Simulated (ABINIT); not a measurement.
TaC:

```xyz
2
Lattice="0.0000 2.2230 2.2230 2.2230 0.0000 2.2230 2.2230 2.2230 0.0000" Properties=species:S:1:pos:R:3 pbc="T T T"
Ta    0.0000    0.0000    0.0000
C     2.2230    2.2230    2.2230
```

Program: ABINIT 10.8.3 (patched build). Alike in all runs: task band structure; cell as given; k mesh 10 × 10 × 10; cutoff (eV) 544; smearing fermi-dirac 0.05 eV.

Q: Order these runs on this cell by their pressure, lowest first.
A. level WC; potentials or basis JTH PAW PBE v2.0; spin SOC, no magnetisation
B. level PW91; potentials or basis JTH PAW PBE v2.0; spin off
C. level LDA; potentials or basis JTH PAW LDA v2.0; spin SOC, no magnetisation
D. level rPW86PBE; potentials or basis JTH PAW PBE v2.0; spin off
E. level AM05; potentials or basis JTH PAW PBE v2.0; spin off

A: C (-8.0 GPa), E (-3.2 GPa), A (0.2 GPa), B (6.6 GPa), D (16.0 GPa).

Caveats: the PAW data sets were made with another functional, which shifts forces and pressure a little (some runs); so large a pressure means that the cell lies far from this level's equilibrium, or that cutoff or potentials fall short (some runs); the potentials were made for another functional, which shifts forces and pressure (some runs).

Timing: 5 timed runs behind this (inputs of 2 atoms) needed 40 s to 3.7 min of wall time each (median 46 s), on one thread of Arm Neoverse V1. Of these: rPW86PBE band structure, 40 s; WC band structure with spin-orbit coupling, 3.7 min. Launch command: `abinit run.abi > log 2>&1`. This isn't a like-for-like benchmark. The hosts were shared with other jobs.
